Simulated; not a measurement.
**All-electron card of BePd**

```
Be Pd
1.0
     2.81164    0.00000    0.00000
     0.00000    2.81164    0.00000
     0.00000    0.00000    2.81164
Be Pd
1 1
Direct
  0.00000 0.00000 0.00000
  0.50000 0.50000 0.50000
```

Atoms are numbered in the order listed.

Conventional cell: a = 2.812 Å, b = 2.812 Å, c = 2.812 Å, α = 90.00°, β = 90.00°, γ = 90.00°. Around Be (atom 1) lie 8 Pd at 2.43 Å. Around Pd (atom 2) lie 8 Be at 2.43 Å.

The cell is the one relaxed in the Materials Project (mp-11274), not relaxed further here; entries there can be hypothetical.

Spin polarisation is left out, and whether a magnetic state lies lower isn't shown here.

Levels of theory: DFT, r2SCAN, all-electron LAPW, scalar-relativistic; DFT, r2SCAN, PAW with the program's default frozen-core files, scalar-relativistic.

For LAPW: a Γ-centred 13×13×13 k mesh, Fermi–Dirac smearing of 0.03 eV, basis error target 0.5 meV/atom, no spin polarisation. PAW takes a cutoff of 500 eV at this cell (files made with PBE, cores remade for this functional). The runs share mesh, smearing and spin set-up. Values come from LAPW unless marked.

| Quantity | Value |
| --- | --- |
| Pressure at this cell | 0.24 GPa |
| Band gap | none: bands cross the Fermi level, a metal |
| Density of states at the Fermi level (0.2 eV bin) | 0.89 states/eV per cell |
| Löwdin charges (with 0.97 e of the cell spilling out of the atomic basis, so their sizes and signs hang on that basis) | Be1 0.59, Pd2 0.38 e |
| Bader charges (from the PAW run) | Be1 +1.53, Pd2 -1.53 e |
| Volume per atom | 11.11 Å³ |

Cost: of two timed runs behind this (inputs of 2 atoms), the shorter needed 24 s of wall time and the longer 34 s, on one thread (processor not recorded). Launch command: `dft run input.yaml --threads 1 --pin off --max-ram 2048MiB --backend cpu --events-out ev --progress --plain --runs-dir out`. The program was a development build.
